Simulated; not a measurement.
## NaH2N: which input changes reach the field gradients?

Cell: a COD entry whose atoms were relaxed with PBE, the cell held.

Space group Fddd:1 (No. 70); a = 8.0610, b = 8.9490, c = 10.4560 Å.

| site | Wyckoff | site symmetry | x | y | z |
| --- | --- | --- | --- | --- | --- |
| Na | 16g | ..2 | 0.5000 | 0.5000 | 0.8562 |
| H | 32h | 1 | 0.3190 | 0.4596 | 0.5679 |
| N | 16e | 2.. | 0.2379 | 0.5000 | 0.5000 |

One atom of each set is listed; the run and its k-mesh use a cell of 16 atoms with edges of 6.88, 6.60, 6.02 Å.

Reference run. All values are calculated (DFT, PBE, plane waves and PAW, scalar-relativistic, 420 eV cutoff, Γ-centred 6×6×6 k-points, Fermi–Dirac smearing 0.02 eV), not measured.

It gives V_zz (10²¹ V/m²) N -7.15 (η 0.83), H 3.68 (η 0.11), Na -0.99 (η 0.48). Each of these runs changes the input as listed (caps on SCF iterations aside):

A. scf.algorithm: not typed → direct_min; basis.ecutrho_ratio: not typed → 12
B. hamiltonian.xc: pbe → revpbe; scf.lower_state_search: not typed → off

Q: How does each run end, and how far do the gradients move?

A: 

```
run    N V_zz (η)   H V_zz (η)   Na V_zz (η)  largest change of a gradient tensor, all atoms                           note
  A  -7.14 (0.83)  3.68 (0.11)  -0.99 (0.49)                                            0.01                      converged
  B  -7.41 (0.82)  3.69 (0.11)  -1.00 (0.46)                                            0.27  converged; another functional
```

Run B moves them most, on N (V_zz from -7.15 to -7.41).

In run B the shift comes from hamiltonian.xc: the other keys steer the path to self-consistency or leave the density as it is.

Timing: 3 timed runs behind this (inputs of 16 atoms) took 40 to 85 s of wall time each, on one thread of Intel Xeon Platinum 8375C (Ice Lake). Launch command: `dft run input.yaml --threads 1 --pin off --max-ram 3072MiB --backend cpu --events-out ev --progress --plain --runs-dir out`. The hosts were shared, and the program was a development build.
